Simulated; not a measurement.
# MnNi3: the cost of one run

Program: an electronic-structure code. Level of theory: DFT, PBE, all-electron LAPW, scalar-relativistic. These are calculated values, not measurements.

### 1 The system as given

It takes space group Pm-3m (No. 221, cubic). The conventional cell has a = 3.593 Å, b = 3.593 Å, c = 3.593 Å, α = 90.00°, β = 90.00°, γ = 90.00°. Around Mn (site symmetry m-3m) lie 12 Ni at 2.54 Å. Around Ni (site symmetry 4/mmm) lie 4 Mn at 2.54 Å and 8 Ni at 2.54 Å.

Coordinates:

```cif
data_structure
_symmetry_space_group_name_H-M 'Pm-3m'
_symmetry_Int_Tables_number 221
_cell_length_a 3.5930
_cell_length_b 3.5930
_cell_length_c 3.5930
_cell_angle_alpha 90.000
_cell_angle_beta 90.000
_cell_angle_gamma 90.000
_cell_volume 46.38
loop_
_atom_site_label
_atom_site_type_symbol
_atom_site_symmetry_multiplicity
_atom_site_Wyckoff_symbol
_atom_site_fract_x
_atom_site_fract_y
_atom_site_fract_z
_atom_site_occupancy
Mn1 Mn 1 a 0.00000 0.00000 0.00000 1
Ni1 Ni 3 c 0.00000 0.50000 0.50000 1
```

The file gives the conventional cell by its symmetry; the runs use the cell typed in the input.

Atoms are numbered in the order of the input: Mn1, Ni2, Ni3, Ni4.

### 2 Spiral at q = 0, LAPW

input.yaml

```yaml
crystal:
  lattice:
    - [3.593, 0.0, 0.0]
    - [0.0, 3.593, 0.0]
    - [0.0, 0.0, 3.593]
  atoms:
    - { symbol: Mn, position: [0.0, 0.0, 0.0], spin: 3.3, spin_axis: [1.0, 0.0, 0.0] }
    - { symbol: Ni, position: [0.0, 0.5, 0.5], spin: 0.6, spin_axis: [1.0, 0.0, 0.0] }
    - { symbol: Ni, position: [0.5, 0.0, 0.5], spin: 0.6, spin_axis: [1.0, 0.0, 0.0] }
    - { symbol: Ni, position: [0.5, 0.5, 0.0], spin: 0.6, spin_axis: [1.0, 0.0, 0.0] }
magnetization:
  noncollinear: true
  spin_spiral: { q: [0.0, 0.0, 0.0] }
kpoints:
  mp_grid: { grid: [8, 8, 8] }
scf:
  occupations: { method: fermi_dirac, width: 0.03 }
  lower_state_search: "off"
hamiltonian:
  xc: pbe
  pseudopotentials: { kind: all_electron, lapw: { basis_error: 0.001 } }
output:
  eigenvalues: false
```

Started as:

```sh
$ dft run input.yaml --threads 2 --pin off --max-ram 6144MiB --backend cpu --events-out ev --progress --plain --runs-dir out
```

Q: Estimate wall time and peak memory on 2 threads of Intel Xeon 6975P-C (Granite Rapids), shared host.

About 1.8 min, with a peak of 1.3 GiB.
